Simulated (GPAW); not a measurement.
Write an ASE script for GPAW 26.7.0 that does the following.

| Property | Result |
| --- | --- |
| Task | relaxation of cell and atoms |
| Functional | RPBE |
| Dispersion | D3(BJ) |
| Potentials or basis | the program's PAW data sets (release 1.2.1) made for this functional |
| Cutoff | 600 eV |
| Basis | pw |
| k mesh | 9 × 9 × 8 |
| Occupations | methfessel-paxton, width 0.1 eV |
| Spin | no spin polarisation |
| Target pressure | 5 GPa |
| Smearing order | 1 |
| Maxiter | 150 |
| Optimizer | FIRE |
| Fmax | 0.05 eV/Å |
| Max steps | 100 |
| Target pressure | 5 GPa |
| Convergence | density=1e-05 forces=0.0001 |

Crystal: TaRu.

```xyz
2
Lattice="3.0530 0.0000 0.0000 0.0000 3.0530 0.0000 0.0000 0.0000 3.3890" Properties=species:S:1:pos:R:3 pbc="T T T"
Ta    1.5265    1.5265    1.6945
Ru    0.0000    0.0000    0.0000
```

These files were run (other wordings do the same):

run.py

```python
from ase import Atoms
from ase.calculators.mixing import SumCalculator
from ase.filters import FrechetCellFilter
from ase.io import write
from ase.optimize import FIRE
from ase.units import GPa
from dftd3.ase import DFTD3
from gpaw import GPAW, PW

atoms = Atoms(['Ta', 'Ru'],
              cell=[[3.053, 0.0, 0.0],
                    [0.0, 3.053, 0.0],
                    [0.0, 0.0, 3.389]],
              scaled_positions=[[0.5, 0.5, 0.5],
                                [0.0, 0.0, 0.0]],
              pbc=True)

calc = GPAW(mode=PW(600),
            xc='RPBE',
            kpts={'size': (9, 9, 8), 'gamma': True},
            occupations={'name': 'methfessel-paxton', 'width': 0.1, 'order': 1},
            nbands=28,
            convergence={'density': 1e-05, 'forces': 0.0001},
            maxiter=150,
            txt='gpaw.txt')
atoms.calc = SumCalculator([calc, DFTD3(method='rpbe', damping='d3bj')])
opt = FIRE(FrechetCellFilter(atoms, scalar_pressure=5 * GPa), trajectory='relax.traj', logfile='-')
done = opt.run(fmax=0.05, steps=100)
calc.write('gs.gpw')
write('result.traj', atoms)
print('Converged:', done)
print('Cell:', atoms.cell.cellpar().round(4))
print('Volume:', round(atoms.get_volume(), 4))
print(atoms.get_scaled_positions().round(5))
```

Potentials or basis: the program's PAW data sets (release 1.2.1) made for this functional, pw.

Command:

```sh
$ OMP_NUM_THREADS=1 python run.py
```

Results of the run:

```yaml
Relaxed_volume: 13.68 Å³/atom
Relaxed_cell: a = 2.923 Å, b = 2.923 Å, c = 3.202 Å, α = 90.00°, β = 90.00°, γ = 90.00°
Space_group_after_relaxing_to_0.05_Å: P4/mmm (No. 123)
Energy_change_on_relaxing_the_enthalpy_is_what_falls: -231.8 meV/atom
Ionic_steps: 23
Pressure_after_relaxing: 5.4 GPa
Band_gap_on_the_k_mesh: none (metal or under the smearing width)
Dispersion_energy_per_atom: -4.757 eV
```

Caveat: the real-space grid changes only in steps as the cell moves; this smearing can pin the Fermi level at a band edge; pairwise dispersion overbinds metals, which lowers pressure and volume.

Wall time 9.5 min on 1 thread of Arm Neoverse V2, with other jobs on the host, peak memory 0.47 GiB.
